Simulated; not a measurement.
# SnSe2 (P-3m1) in the unnamed code: notebook

Aim: see how the results for SnSe2 move with the level of theory and the settings. Levels: HSE06, PBE0. Tasks: relaxation of cell and atoms.

All numbers are computed with the unnamed code; they aren't measurements. Logs are shortened: lines on timing, memory, paths and dates and some standing lists are left out, and cuts for length are marked.

## (1) The crystal as given

The structure is trigonal, space group P-3m1 (No. 164). The conventional cell has a = 3.811 Å, b = 3.811 Å, c = 6.136 Å, α = 90.00°, β = 90.00°, γ = 120.00°. Around Sn (site symmetry -3m) lie 6 Se at 2.68 Å. Se (site symmetry 3m) has 3 Sn at 2.68 Å as nearest neighbours.

## (2) Relaxation of cell and atoms, HSE06

input reads:

```
crystal:
  lattice:
    - [3.811, 0.0, 0.0]
    - [-1.9055, 3.3004228138, 0.0]
    - [0.0, 0.0, 6.136]
  atoms:
    - { symbol: Sn, position: [0.0, 0.0, 0.0] }
    - { symbol: Se, position: [0.6666666667, 0.3333333333, 0.751] }
    - { symbol: Se, position: [0.3333333333, 0.6666666667, 0.249] }
hamiltonian:
  xc: hse06
  pseudopotentials: { kind: paw }
kpoints:
  mp_grid: { grid: [6, 6, 4] }
scf:
  occupations: { method: fermi_dirac, width: 0.05 }
output:
  forces: true
  stress: true
  eigenvalues: true
relax:
  f_tol: 0.01
  max_steps: 40
  cell: { stress_tol: 0.05 }
```

Potentials or basis: unnamed-code PAW.

Log:

```text
GPUs: using 1 of 1 available (devices: 1).
Engine: dft, x86_64-unknown-linux-gnu
Pseudopotentials: kind: paw
Pseudopotential: Sn, paw, valence charge 14, recommended cutoff 420 eV (normal), Sn.paw
Pseudopotential: Se, paw, valence charge 16, recommended cutoff 420 eV (normal), Se.paw
Functional definition: HSE06
  parameter a = 0.25
  parameter omega = 0.11/bohr
  exchange = pbe_x - a*pbe_x_sr(omega) + a*exact_x_sr(omega)
  correlation = pbe_c
device memory: the entry about to start is reckoned to put 0.9 GiB on a device that reports 74.8 GiB free (of which the cap on the GPU budget leaves the run 18.0 GiB)
GPU FFT provider: cuFFT
GPU libraries: cuBLAS 13.8.2, cuFFT 12.4.0, cuSOLVER 12.3.4
Crystal: 3 atoms, lattice volume = 77.178 Å³
Basis set: ecut = 420 eV, 1485 PW (Γ), exchange–correlation on 54×54×90 points (8 copies of the dense FFT grid, shifted against one another)
Bands: 28, of which v1, the nominal top of the filled ones, is band 23 counted from 1 (22 counted from 0)
Symmetry: 12 space group operations
Space group: P-3m1 (ITA 164), of the structure as read, at distance tolerance 4.3e-5 Å
k-points: 24 of 144
Non-local potential: Sn, projectors of the file, l = 0: 2, l = 1: 2, l = 2: 2, l = 3: 2
Non-local potential: Se, projectors of the file, l = 0: 2, l = 1: 2, l = 2: 3, l = 3: 1
PAW form: soft (Blöchl's): semilocal exchange-correlation on the pseudo side does not see the compensation charge
PAW frozen core: Sn, regenerated for the run's functional, and the local potential with it (the file was generated under x = pbe(κ = 0.804, μ = 0.2195149727645171), c = pbe(β = 0.06672455060314922))
PAW frozen core: Se, regenerated for the run's functional, and the local potential with it (the file was generated under x = pbe(κ = 0.804, μ = 0.2195149727645171), c = pbe(β = 0.06672455060314922))
PAW one-centre angular grid: Sn, 590 points (default); XC on 64 Gauss nodes
PAW one-centre angular grid: Se, 590 points (default); XC on 64 Gauss nodes
Initial density: superposition of atomic densities (neutral atoms: chi_scale 0, normalization atom), corrected by the library's trained network
Initial wavefunctions: pseudopotential atomic-orbital guess
GPU buffer pool allocated for 32805 grid points (all kernels)
GPU transforms: local potential and band sums: pruned to the plane-wave sphere, on 25×25×45
Functional: x = pbe(κ = 0.804, μ = 0.2195149727645171), c = pbe(β = 0.06672455060314922), warm-up for x = pbe(κ = 0.804, μ = 0.2195149727645171) + 0.25 (exact − pbe) at short range (hse, ω = 0.20786987370883472 Å⁻¹), c = pbe(β = 0.06672455060314922); HSE06 as pw.x's `hse` composes it (authors' and Libxc's form: `xc: wpbeh`)
SCF iter   1: F=—  HF=-16963.264006 eV  |F-HF|=—  |Δ(HF+E_count)|=         —  Δρ=1.55e-3  dr2=2.21e-3  ethr=1.77e-3  ⟨swp⟩=7.3  Hψ=2595  notcnv=0
preconditioner: auto → none  [insulator: Δε(μ)=0.839 eV  Ē_g=16.248 eV  σ=0.050 eV  W_gap=1.00  n_scr=22 (ndim 8)  ℏωp=21.6 eV  f_vac=0.080  D(μ)=0.00/eV (n_scr^D=0)]
SCF iter   2: F=—  HF=-16963.264833 eV  |F-HF|=—  |Δ(HF+E_count)|=   8.27e-4  Δρ=8.37e-4  dr2=9.40e-4  ethr=4.81e-6  ⟨swp⟩=4.0  Hψ=2413  notcnv=0
SCF iter   3: F=—  HF=-16963.264734 eV  |F-HF|=—  |Δ(HF+E_count)|=   9.90e-5  Δρ=4.67e-4  dr2=1.19e-4  ethr=2.04e-6  ⟨swp⟩=3.8  Hψ=1363  notcnv=0
SCF iter   4: F=—  HF=-16963.264793 eV  |F-HF|=—  |Δ(HF+E_count)|=   5.93e-5  Δρ=1.82e-4  dr2=1.32e-5  ethr=2.60e-7  ⟨swp⟩=3.0  Hψ=1365  notcnv=0
iter 5 solved again at ethr=1.28e-9 eV; its pass at ethr=2.87e-8 eV (dr2=5.87e-7 eV) is discarded
SCF iter   5: F=—  HF=-16963.264807 eV  |F-HF|=—  |Δ(HF+E_count)|=   1.39e-5  Δρ=4.05e-5  dr2=5.65e-7  ethr=1.28e-9  ⟨swp⟩=3.0  Hψ=3081  notcnv=0
SCF iter   6: F=—  HF=-16963.264808 eV  |F-HF|=—  |Δ(HF+E_count)|=   7.92e-7  Δρ=8.81e-6  dr2=2.16e-8  ethr=1.23e-9  ⟨swp⟩=3.5  Hψ=1523  notcnv=0
SCF iter   7: F=—  HF=-16963.264808 eV  |F-HF|=—  |Δ(HF+E_count)|=   4.53e-8  Δρ=1.55e-6  dr2=1.21e-9  ethr=4.68e-11  ⟨swp⟩=3.5  Hψ=1698  notcnv=0
SCF iter   8: F=—  HF=-16963.264808 eV  |F-HF|=—  |Δ(HF+E_count)|=  9.53e-10  Δρ=4.98e-7  dr2=1.31e-10  ethr=2.63e-12  ⟨swp⟩=4.0  Hψ=1708  notcnv=0
SCF iter   9: F=-16963.264808 eV  HF=-16963.264808 eV  |F-HF|=1.82e-11  |Δ(HF+E_count)|=  2.36e-10  Δρ=1.18e-7  dr2=7.26e-12  ethr=1.00e-12  ⟨swp⟩=3.0  Hψ=1324  notcnv=0
SCF 1 converged in 9 iterations: F = -16963.264808 eV  dr2 = 7.26e-12
[... 457 lines left out ...]
SCF iter   3: F=—  HF=-16970.510205 eV  |F-HF|=—  |Δ(HF+E_count)|=   3.87e-8  Δρ=5.33e-6  dr2=2.09e-8  ethr=3.77e-10  ⟨swp⟩=3.2  Hψ=1356  notcnv=0
[... 40 lines left out ...]
hybrid outer 1: dexx = +8.312e-6 eV, tail = 1.65e-7 eV
GPU FFT provider: cuFFT
GPU libraries: cuBLAS 13.8.2, cuFFT 12.4.0, cuSOLVER 12.3.4
GPU buffer pool allocated for 34992 grid points (all kernels)
GPU transforms: local potential and band sums: pruned to the plane-wave sphere, on 25×25×45
Exchange kernel: α = 0.2500, screened, ω = 0.2079 Å⁻¹, Wigner–Seitz truncation, v(0) = 1046.6418 eV·Å³, q-mesh 6×6×4, nearest image of the exchange supercell L = 22.97 Å, pair-density grid 18×18×30, without the augmentation charges, whose exchange is taken in its separable form by FFT convolution over the k-point mesh (sized by the pseudopotential files, 24×24×48 at the most), smooth part of the exact exchange by density-matrix convolution in up to 5.12 GiB of GPU memory as planned if the GPU has room (build and FFT work areas not counted)
Frozen-core exchange: fock
SCF iter   1: F=—  HF=-16970.513688 eV  |F-HF|=—  |Δ(HF+E_count)|=         —  Δρ=1.43e-6  dr2=1.64e-9  ethr=1.80e-9  ⟨swp⟩=11.7  Hψ=2039  notcnv=0
preconditioner: auto → none  [insulator: Δε(μ)=1.450 eV  Ē_g=11.214 eV  σ=0.050 eV  W_gap=1.00  n_scr=22 (ndim 8)  ℏωp=15.9 eV  f_vac=0.184  D(μ)=0.00/eV (n_scr^D=0)]
SCF iter   2: F=—  HF=-16970.513688 eV  |F-HF|=—  |Δ(HF+E_count)|=  7.82e-10  Δρ=7.62e-7  dr2=3.34e-10  ethr=3.08e-12  ⟨swp⟩=5.8  Hψ=2133  notcnv=0  defer=41
SCF iter   3: F=—  HF=-16970.513688 eV  |F-HF|=—  |Δ(HF+E_count)|=  6.33e-10  Δρ=4.72e-7  dr2=3.94e-11  ethr=1.00e-12  ⟨swp⟩=2.3  Hψ=1232  notcnv=0
SCF iter   4: F=-16970.513688 eV  HF=-16970.513688 eV  |F-HF|=1.46e-11  |Δ(HF+E_count)|=   1.44e-9  Δρ=5.74e-8  dr2=8.20e-12  ethr=1.00e-12  ⟨swp⟩=3.0  Hψ=1275  notcnv=0
SCF 33 converged in 4 iterations: F = -16970.513688 eV  dr2 = 8.20e-12
  Residual-converged pass: ⟨swp⟩=5.0  Hψ=2397  notcnv=0  max |occ|·‖R‖ = 9.8e-9 eV (tolerance 1.0e-8 eV)  dr2=8.86e-12  dr2_onsite=2.79e-13  max |Δocc| = 1.6e-17
hybrid outer 2: dexx = +1.346e-9 eV, tail = 3.88e-11 eV, Δε = 1.66e-4 eV (about 3.46e-6 eV left of the loop's levels), ΔF = 1.03e-4 eV/Å (tail 9.86e-5)
relax step   9: F+E_penalty+E_count = -16970.51368841 eV  Δ(F+E_penalty+E_count) = -3.483e-3 eV  max|allowed force component| = 6.982e-3 eV/Å  Δτ_max = 0.0000 Å  P = +0.009 GPa  Ω = 86.843 Å³  stress off target by 2.26e-2 GPa  SCF on the basis re-selected at this cell (its energy is not comparable with the rows above)  (12 SCF iters)
basis re-selected at this cell: Δ(F+E_penalty+E_count) = -3.483e-3 eV, ΔP = +0.011 GPa vs the last step (what re-selecting the basis moved, of the pressure what is left beyond the Pulay correction that the steps carried, after the strain that the cell walked since its last selection, with what the two solves' SCF thresholds leave and, on support functions, any second-order correction that the steps lacked; it is no measure of the basis error at this ecutwfc). The dense FFT grid was sized anew with the basis: this SCF ran on 27×27×48 points, the steps before it on 27×27×45, so part of this shift can come from that change (see relax.cell in the input reference). This SCF's stress stands 2.26e-2 GPa from its target on what of the cell is left free (relax.cell.stress_tol is 5.00e-2 GPa) and its largest allowed force component is 6.98e-3 eV/Å (relax.f_tol is 1.00e-2 eV/Å): within both
hybrid SCF converged: 2 outer / 12 inner (+0 warm-up), last move |dexx| = 1.35e-9 eV, tail = 3.88e-11 eV
Stability not checked: this state was not tested for a lower state beside it, because the functional holds exact exchange (a hybrid, or Hartree-Fock), whose exchange loop this test does not read (fock_operator; see scf.lower_state_search)
Free energy (F): -16970.513688 eV
Frozen-core exchange: fock
Harris-Foulkes:  -16970.513688 eV  (|F-HF|=1.46e-11)
Internal energy: -16970.513688 eV  (E = F + TS)
E sigma→0 (E₀):  -16970.513688 eV
Entropy (-TS):   -0.000000 eV (-0.000 meV/atom)
Fermi energy:    6.672465 eV
--- Per-component energies (eV) ---
  E_band       = -1054.443492
  E_kinetic    = 422.211367
  E_local      = -6904.807790  (includes V_loc(G=0)·N_el)
  E_nonlocal   = -1224.302809
  E_hartree    = 3497.066835
  E_xc         = -466.366642
  E_vxc        = -232.552386  (∫ρ·V_xc dr)
  E_exx        = -172.994332  (= α·E_x^exact, valence–valence)
  E_paw        = -7918.609524  (= ΣΔE_a)
  E_vpaw       = 236.864362  (= ΣTr[D̂ρ^β])
  E_aug_tail   = -0.001236  (compensation charges beyond the density's cutoff)
  E_ewald      = -4200.826472
  E_core_change = -1.883087  (= ΣΔE_core)
  E_smearing   = -0.000000  (= −TS)
  E_closure    = -0.000000  (closes the sum)
  Σ components = -16970.513688   (vs F -16970.513688, Δ=-3.64e-12)
--- Forces (eV/Å), atoms counted from 1 ---
  atom   1  Sn     0.00000000     0.00000000     0.00000000
  atom   2  Se     0.00000000     0.00000000     0.00698192
  atom   3  Se     0.00000000    -0.00000000    -0.00698192
  max |Σ_I F_I| component: 1.39e-17 eV/Å
--- Stress (GPa, compression-positive) ---
        0.002238       0.000000      -0.000000
        0.000000       0.002238       0.000000
       -0.000000       0.000000       0.022593
  P = ⅓ Tr σ = 0.0090 GPa (0.090 kbar)
--- Band table (eV; the first three rows and the last of 24) ---
  k-point 0: bands = ["-44.4844", "-44.4844", "-44.4844", "-44.4844", "-44.4506", "-44.4506", "-44.4504", "-44.4504", "-44.4361", "-44.4359", "-17.3032", "-17.3032", "-17.2429", "-17.2336", "-17.2336", "-9.0138", "-7.3645", "-0.2348", "5.3337", "5.3337", "5.3450", "5.7690", "5.7690", "7.9047", "9.8357", "11.5002", "11.5002", "14.1031"]
  k-point 1: bands = ["-44.4844", "-44.4844", "-44.4844", "-44.4844", "-44.4505", "-44.4505", "-44.4504", "-44.4504", "-44.4361", "-44.4360", "-17.3032", "-17.3032", "-17.2429", "-17.2336", "-17.2336", "-8.9865", "-7.4215", "-0.0246", "4.7024", "5.3188", "5.3188", "5.7921", "5.7921", "8.4466", "9.8192", "11.4511", "11.4511", "14.3521"]
  k-point 2: bands = ["-44.4844", "-44.4844", "-44.4844", "-44.4844", "-44.4505", "-44.4505", "-44.4504", "-44.4504", "-44.4361", "-44.4360", "-17.3032", "-17.3032", "-17.2429", "-17.2336", "-17.2336", "-8.9575", "-7.4796", "0.2160", "4.1550", "5.3053", "5.3053", "5.8140", "5.8140", "8.8771", "9.7846", "11.4033", "11.4033", "14.6873"]
  k-point 23: bands = ["-44.4841", "-44.4841", "-44.4841", "-44.4841", "-44.4505", "-44.4505", "-44.4505", "-44.4504", "-44.4359", "-44.4359", "-17.3257", "-17.3257", "-17.2293", "-17.2293", "-17.2118", "-6.8267", "-6.8267", "-1.8176", "1.7637", "1.7637", "2.2301", "5.2496", "5.2496", "8.9269", "11.7290", "11.7290", "13.3202", "15.2434"]
--- Relaxed structure (8 steps of the walk, 7 accepted, 1 SCFs on fresh bases) ---
  F+E_penalty+E_count = -16970.51368841 eV   max|allowed force component| = 6.982e-3 eV/Å   (the final SCF, on the basis selected at the relaxed cell)
  cell:  # Å, volume = 86.8428 Å³
    - [3.8278649816111256, -1.795740487903162e-36, 5.850907868339758e-17]
    - [-1.9139324908055628, 3.315028316332088, -2.925453934169879e-17]
    - [9.420406895894807e-17, 6.892808738652918e-33, 6.843681485601272]
  atoms:
    - { symbol: Sn, position: [-4.344740732761391e-34, -1.5723171035322265e-34, -4.7118738482638174e-20] }
    - { symbol: Se, position: [0.6666666666666667, 0.33333333333333337, 0.7718547651195089] }
    - { symbol: Se, position: [0.33333333333333337, 0.6666666666666667, 0.22814523488049107] }
```

Wall time 4 min (1 × NVIDIA H100 80GB HBM3 with 2 threads of AMD EPYC 7R13 (Zen 3), shared host); peak memory 3.3 GiB.

What came out:

```
Free energy                            : -16970.5137 eV
Relaxed volume                         : 28.95 Å³/atom
Relaxed cell                           : a = 3.828 Å, b = 3.828 Å, c = 6.844 Å, α = 90.00°, β = 90.00°, γ = 120.00°
Space group after relaxing (to 0.05 Å) : P-3m1 (No. 164)
Energy gained by relaxing              : 17.2 meV/atom
Ionic steps                            : 8
Pressure after relaxing                : 0.0 GPa
Largest force after relaxing           : 0.007 eV/Å
Band gap on the k mesh                 : 1.45 eV, indirect (least direct gap 1.88 eV)
```

Forces on the atoms (eV/Å):
```
Sn   0.000  0.000  0.000
Se   0.000  0.000  0.007
Se   0.000  0.000 -0.007
```

Step by step:
| step | energy change (eV) | largest force (eV/Å) | volume (Å³) |
| --- | --- | --- | --- |
| 1 | 0.0000 | 0.3308 | 77.18 |
| 2 | -0.0298 | 0.0038 | 80.19 |
| 3 | -0.0396 | 0.0188 | 81.99 |
| 4 | -0.0469 | 0.0083 | 84.39 |
| 5 | -0.0480 | 0.0037 | 85.77 |
| 6 | -0.0481 | 0.0000 | 86.57 |
| 7 | -0.0481 | 0.0053 | 86.84 |
| 8 | -0.0515 | 0.0070 | 86.84 |

Final structure:
```yaml
crystal:
  lattice:
    - [3.82786, 0.00000, 0.00000]
    - [-1.91393, 3.31503, 0.00000]
    - [0.00000, 0.00000, 6.84368]
  atoms:
    - { symbol: Sn, position: [0.00000, 0.00000, 0.00000] }
    - { symbol: Se, position: [0.66667, 0.33333, 0.77185] }
    - { symbol: Se, position: [0.33333, 0.66667, 0.22815] }
```

Levels at points of the mesh, in eV from the valence-band top:
| k point | band 20 | band 21 | band 22 | band 23 | band 24 | band 25 | band 26 | band 27 |
| --- | --- | --- | --- | --- | --- | --- | --- | --- |
| (0.00, 0.00, 0.00) | -0.58 | -0.57 | -0.15 | -0.15 | 1.99 | 3.92 | 5.58 | 5.58 |
| (0.00, 0.00, -0.50) | -0.61 | -0.61 | -0.10 | -0.10 | 2.96 | 3.87 | 5.49 | 5.49 |
| (0.00, -0.50, 0.00) | -2.74 | -2.57 | -0.89 | -0.31 | 1.65 | 4.79 | 6.49 | 6.72 |
| (0.00, -0.50, -0.50) | -2.52 | -2.31 | -0.76 | -0.44 | 1.45 | 5.13 | 5.85 | 6.54 |

Caveat: the plane-wave basis is chosen anew once the cell has moved, so the energies of steps on either side of that aren't comparable; spin-orbit coupling is left out, which moves the levels of the heavy elements; this functional lacks dispersion, which binds the layers, so the pressure and a relaxed spacing across them are unreliable; the PAW data sets come from PBE, with cores solved anew for the run's functional, which leaves a small shift of forces and pressure. A k mesh can miss the band edges.

(Continued in part 2 of 2.)
